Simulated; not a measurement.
**TlI: the effect of functional**

Crystal: TlI.

```xyz
2
Lattice="4.1980 0.0000 0.0000 0.0000 4.1980 0.0000 0.0000 0.0000 4.1980" Properties=species:S:1:pos:R:3 pbc="T T T"
Tl    0.0000    0.0000    0.0000
I     2.0990    2.0990    2.0990
```

Alike in all runs:

```yaml
Program: an electronic-structure code
Task: single point
Potentials_or_basis: all-electron PAW datasets made for the crystal
k_mesh: 4 × 4 × 4
Occupations: fermi-dirac, width 0.05 eV
Spin: no spin polarisation
```

```tsv
functional	cutoff	gap on the mesh (eV)	pressure (GPa)
PBE	240 eV (chosen from the basis error)	1.68	1.4
HSE06	290 eV (chosen from the basis error)	2.25	1.1
PBE0	290 eV (chosen from the basis error)	?	?
```

What does the run with functional PBE0 give?

gap on the mesh 2.88 eV; pressure 1.1 GPa.

Caveats: spin-orbit coupling is left out, which as a rule narrows the gap of such compounds by several tenths of an eV.

A k mesh can miss the band edges.

The runs don't all hold the same shells in valence.

Wall times with 2 atoms in the input: PBE single point, 3.2 s; HSE06 single point, 2.2 min; PBE0 single point, 3.3 min. They ran on one thread of AMD EPYC 7R43 (Zen 3). The times give a sense of scale, and aren't a controlled comparison. The hosts were shared, so the times are rough. The program was a development build.
